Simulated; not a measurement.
**From YP to YSe**

```
CELL_PARAMETERS angstrom
0.00000 2.84953 2.84953
2.84953 0.00000 2.84953
2.84953 2.84953 0.00000
ATOMIC_POSITIONS crystal
P 0.00000 0.00000 0.00000
Y 0.50000 0.50000 0.50000
```

Computed with plane-wave PAW DFT: r2SCAN, 500 eV cutoff, 10×10×10 Γ-centred mesh, fermi-dirac occupations of width 0.100 eV. Spin: none. Single points at fixed atoms.

Now every P is replaced by Se on the same fractional sites, and the cell goes from 23.14 to 23.65 Å³ an atom (a = 4.059 Å, b = 4.059 Å, c = 4.059 Å, α = 60.00°, β = 60.00°, γ = 60.00°; 10×10×10 Γ-centred mesh, fermi-dirac occupations of width 0.100 eV).

Task: Give the results for both cells and read them.

Result: The runs give:

| quantity | YP | YSe |
| --- | --- | --- |
| pressure (GPa) | -0.8 | 0.9 |

Mean Bader charges in e: P -1.87 becomes Se -1.68; Y +1.87 → +1.68. Se is more electronegative than P (Pauling 2.55 against 2.19) and has 1 outer electron more; its site ends 0.19 e more positive; the Y atoms balance it. Neither shows a clear gap on its mesh.

Origins: YP, a database entry at a slightly scaled volume; YSe, a database entry at a slightly scaled volume.

Caveats: atoms and cells are not relaxed; pressure is positive in compression; a dash marks a value that doesn't apply or isn't given.

Cost: of two timed runs behind this (inputs of 2 atoms), the shorter needed 12 s of wall time and the longer 18 s, on one thread (processor not recorded). The program was a development build.
